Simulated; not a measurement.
Crystal: CrCl3.

```
Cr Cl
1.0
     2.99806    1.73093    5.96174
    -2.99806    1.73093    5.96174
     0.00000   -3.46186    5.96174
Cr Cl
2 6
Cartesian
  0.0191 0.0011 5.9629
  0.0102 -0.0189 11.8823
  1.9501 0.1068 10.5908
  1.0932 -1.6076 7.3502
  -1.9601 -0.1120 7.2638
  -0.8833 -1.7105 10.5785
  0.8629 1.7729 7.3090
  -1.0951 1.7017 10.5691
```

The cell is a database's computed one.

The cell isn't the ideal one: atoms moved at random, drawn with an rms of 0.05 Å.

A run of the program on this cell left the log below. Logs are shortened: lines on timing, memory, paths and dates and some standing lists are left out, and cuts for length are marked.

```text
Warning: RAYON_NUM_THREADS=4 ignored (pool sized by the plan → 4); use --threads N
Engine: dft, aarch64-unknown-linux-gnu
Pseudopotentials: kind: paw
Pseudopotential: Cr, paw, valence charge 14, recommended cutoff 420 eV (normal), Cr.paw
Pseudopotential: Cl, paw, valence charge 7, recommended cutoff 420 eV (normal), Cl.paw
Functional definition: PBEsol
  exchange = pbesol_x
  correlation = pbesol_c
Crystal: 8 atoms, lattice volume = 185.628 Å³
Basis set: ecut = 420 eV, 3601 PW (Γ), exchange–correlation on 96×96×96 points (8 copies of the dense FFT grid, shifted against one another)
Bands: 46, of which v1, the nominal top of the filled ones, is band 35 counted from 1 (34 counted from 0)
Symmetry: 1 space group operations
Space group: P1 (ITA 1), of the structure as read, at distance tolerance 5.7e-5 Å
Magnetic group: BNS 1.1 (UNI 1), of the structure as read, at distance tolerance 5.7e-5 Å
k-points: 112 of 216 (time reversal used)
Non-local potential: Cr, projectors of the file, l = 0: 3, l = 1: 2, l = 2: 3, l = 3: 1
Non-local potential: Cl, projectors of the file, l = 0: 2, l = 1: 2, l = 2: 2
PAW form: soft (Blöchl's): semilocal exchange-correlation on the pseudo side does not see the compensation charge
PAW frozen core: Cr, regenerated for the run's functional, and the local potential with it (the file was generated under x = pbe(κ = 0.804, μ = 0.2195149727645171), c = pbe(β = 0.06672455060314922))
[... 46 lines left out ...]
  E_kinetic    = 1639.539120
  E_local      = -6991.418649  (includes V_loc(G=0)·N_el)
  E_nonlocal   = 338.722005
  E_hartree    = 2867.220571
  E_xc         = -906.519839
  E_vxc        = -1074.618259  (∫ρ·V_xc dr)
  E_paw        = -6186.973752  (= ΣΔE_a)
  E_vpaw       = -462.105867  (= ΣTr[D̂ρ^β])
  E_aug_tail   = 0.001293  (compensation charges beyond the density's cutoff)
  E_ewald      = -3833.332424
  E_core_change = 0.790592  (= ΣΔE_core)
  E_smearing   = -0.000000  (= −TS)
  E_closure    = -0.000000  (closes the sum)
  Σ components = -13071.971084   (vs F -13071.971084, Δ=0.00e0)
--- Forces (eV/Å), atoms counted from 1 ---
  atom   1  Cr    -0.18633825     0.08991740     0.18773251
  atom   2  Cr    -0.20505427     0.46732195     0.30305444
  atom   3  Cl    -0.04361986     0.19525507     0.22596264
  atom   4  Cl     0.07337143     0.31681828    -0.68925291
  atom   5  Cl     0.25774880    -0.15115580    -0.30678428
  atom   6  Cl     0.19926260    -0.17489291     0.27966446
  atom   7  Cl    -0.21642028    -0.19948311    -0.42139324
  atom   8  Cl     0.12105148    -0.54378613     0.42099192
  max |Σ_I F_I| component: 2.45e-5 eV/Å
--- Stress (GPa, compression-positive) ---
       -2.411676       0.225801      -0.193306
        0.225800      -2.665277       0.580780
       -0.193306       0.580779      -2.524109
  P = ⅓ Tr σ = -2.5337 GPa (-25.337 kbar)
--- Band table (eV; the first three rows and the last of 224) ---
  k-point 0 ↑: bands = ["-68.6306", "-68.6117", "-40.0898", "-40.0880", "-40.0770", "-40.0697", "-40.0611", "-40.0593", "-11.6637", "-10.7166", "-10.6183", "-10.5384", "-10.5060", "-10.4419", "-1.2883", "-1.2557", "-0.5734", "-0.5072", "-0.4650", "-0.4548", "-0.0328", "0.0896", "0.1809", "0.6287", "0.7628", "0.7841", "1.4446", "2.0681", "2.1004", "2.4093", "2.4218", "2.4814", "3.0079", "3.2543", "3.2999", "3.3246", "3.5326", "3.5574", "5.4729", "5.5043", "5.6279", "5.7349", "9.4075", "10.7368", "11.4961", "12.2519"]
  k-point 1 ↑: bands = ["-68.6306", "-68.6117", "-40.0894", "-40.0880", "-40.0770", "-40.0699", "-40.0614", "-40.0591", "-11.5982", "-10.7035", "-10.6722", "-10.5725", "-10.5055", "-10.4587", "-1.3344", "-1.1801", "-0.5720", "-0.5302", "-0.4975", "-0.3238", "-0.0368", "0.0743", "0.1783", "0.7190", "0.9069", "0.9710", "1.4598", "1.8750", "1.9451", "2.1235", "2.3589", "2.4620", "3.0405", "3.2718", "3.3278", "3.4038", "3.5206", "3.6167", "5.4292", "5.4691", "5.6125", "5.7106", "9.8078", "11.1350", "11.2683", "11.9612"]
  k-point 2 ↑: bands = ["-68.6305", "-68.6117", "-40.0888", "-40.0878", "-40.0769", "-40.0705", "-40.0621", "-40.0587", "-11.4185", "-10.8622", "-10.6566", "-10.6084", "-10.5253", "-10.4917", "-1.3882", "-0.9819", "-0.6019", "-0.5567", "-0.4349", "-0.1228", "-0.0873", "0.1421", "0.2991", "0.6027", "1.1111", "1.2570", "1.3401", "1.4688", "1.8126", "1.9307", "2.3263", "2.3876", "3.0064", "3.2169", "3.3365", "3.5078", "3.5255", "3.7329", "5.3664", "5.4532", "5.5871", "5.6610", "10.7200", "10.8727", "11.2700", "11.8880"]
  k-point 111 ↓: bands = ["-65.6689", "-65.6612", "-37.1832", "-37.1762", "-37.1704", "-37.1656", "-37.1610", "-37.1477", "-11.5176", "-10.8543", "-10.6180", "-10.5411", "-10.4992", "-10.4406", "-1.0844", "-0.3328", "-0.2481", "-0.1444", "-0.1275", "-0.1014", "0.1430", "0.4987", "0.5813", "0.8552", "1.0906", "1.1246", "1.2488", "1.7369", "2.1860", "2.1966", "2.4763", "2.4984", "5.9491", "5.9676", "6.0249", "6.1316", "6.2815", "6.3232", "6.8558", "6.8815", "6.9814", "7.0555", "11.0586", "11.3870", "11.5575", "12.4058"]
```

Question: Write the input and the command behind it.

Answer: Single point with PBEsol, collinear spin, ferromagnetic start. The files as run (others can give the same):

input.yaml
```yaml
crystal:
  lattice:
    - [2.9980550308, 1.7309278791, 5.9617363935]
    - [-2.9980550308, 1.7309278791, 5.9617363935]
    - [0.0, -3.4618557582, 5.9617363935]
  atoms:
    - { symbol: Cr, position: [0.336685, 0.330321, 0.33319], spin: 3.0 }
    - { symbol: Cr, position: [0.664242, 0.660854, 0.668], spin: 3.0 }
    - { symbol: Cl, position: [0.927665, 0.277203, 0.571595] }
    - { symbol: Cl, position: [0.438493, 0.073849, 0.72056] }
    - { symbol: Cl, position: [0.068461, 0.722252, 0.427697] }
    - { symbol: Cl, position: [0.279461, 0.57408, 0.920866] }
    - { symbol: Cl, position: [0.723286, 0.435451, 0.067249] }
    - { symbol: Cl, position: [0.572153, 0.937437, 0.263231] }
hamiltonian:
  xc: pbesol
  pseudopotentials: { kind: paw }
magnetization:
  spin_polarized: true
kpoints:
  mp_grid: { grid: [6, 6, 6] }
scf:
  occupations: { method: fermi_dirac, width: 0.05 }
output:
  forces: true
  stress: true
  eigenvalues: true
```

Potentials or basis: built-in PAW.
Command:
```console
$ dft run input.yaml --threads 4 --pin off --max-ram 11264MiB --backend cpu --events-out ev --progress --plain --runs-dir out
```

Caveat: only a ferromagnetic start was run, and an antiferromagnetic order may lie lower in energy; the PAW data sets come from PBE, with cores solved anew for the run's functional, which leaves a small shift of forces and pressure.

The PBEsol single point behind this (8 atoms in its input) took 1.9 min on 4 threads of Arm Neoverse V2, with a peak memory of 2 GiB. The host was shared, so the time is rough. The program was a development build.
